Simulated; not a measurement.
The system is LuTe.

```
Lu Te
1.0
     0.00000    2.98050    2.98050
     2.98050    0.00000    2.98050
     2.98050    2.98050    0.00000
Lu Te
1 1
Direct
  0.00000 0.00000 0.00000
  0.50000 0.50000 0.50000
```

Base run:

- Program: an electronic-structure code
- Functional: PBE
- Potentials or basis: all-electron LAPW, scalar-relativistic
- Cutoff: 230 eV (chosen from the basis error)
- Basis error allowed: 0.001 eV/atom
- k mesh: 8 × 8 × 8
- Occupations: gaussian, width 0.02 eV
- Spin: no spin polarisation

Its results: band gap on the k mesh none (metal or under the smearing width); pressure 3.2 GPa.

**Question.** The run is repeated on the same cell with these changes: functional from PBE to LDA; occupations from gaussian, width 0.02 eV to gaussian, width 0.05 eV. What comes out?

**Answer.** Band gap on the k mesh none (metal or under the smearing width); pressure -2.5 GPa.

Wall time of the runs with 2 atoms in the input: LDA single point, 9.4 s; PBE single point, 12 s. They ran on one thread of Arm Neoverse V2. The times give a sense of scale, and aren't a controlled comparison. The hosts were shared, and the program was a development build.
